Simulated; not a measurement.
**Several inputs for K2TiCl6**

Cell: a structure deposited in the COD, whose atoms a relaxation with PBE at fixed cell left in place.

Space group Fm-3m (No. 225); a = 9.7920 Å.

```
site  Wyckoff  site symmetry       x       y       z
   K       8c           -43m  0.2500  0.2500  0.2500
  Ti       4a           m-3m  0.0000  0.0000  0.0000
  Cl      24e           4m.m  0.2400  0.5000  0.5000
```

One atom of each set is listed; the run and its k-mesh use a cell of 9 atoms with edges of 6.92, 6.92, 6.92 Å.

Reference run. The numbers come from a DFT calculation (PBE, plane waves and PAW, scalar-relativistic, 420 eV cutoff, Γ-centred 5×5×5 k-points, Fermi–Dirac smearing 0.02 eV).

It gives V_zz (10²¹ V/m²) Cl 7.11 (η 0.00), among others. Each of these runs changes the input as listed (caps on SCF iterations aside):

A. total_charge: not typed → -1
B. hamiltonian.dispersion: not typed → d3bjatm; scf.algorithm: not typed → direct_min

Question: Which of these changes matter for the gradients?

Answer: 

```tsv
run	Cl V_zz (η)	largest change of a gradient tensor, all atoms	note
A	4.06 (0.00)	3.05	converged; cell charge -1 on a uniform background; no gap left; odd number of electrons without spin polarisation
B	7.11 (0.00)	0.00	converged
```

Run A moves them most, on Cl (V_zz from 7.11 to 4.06).

Time and hardware: 3 timed runs behind this (inputs of 9 atoms) took 9.5 to 21 s of wall time each, on one thread of Arm Neoverse V2. Launch command: `dft run input.yaml --threads 1 --pin off --max-ram 2560MiB --backend cpu --events-out ev --progress --plain --runs-dir out`. The hosts were shared with other jobs. The program was a development build.
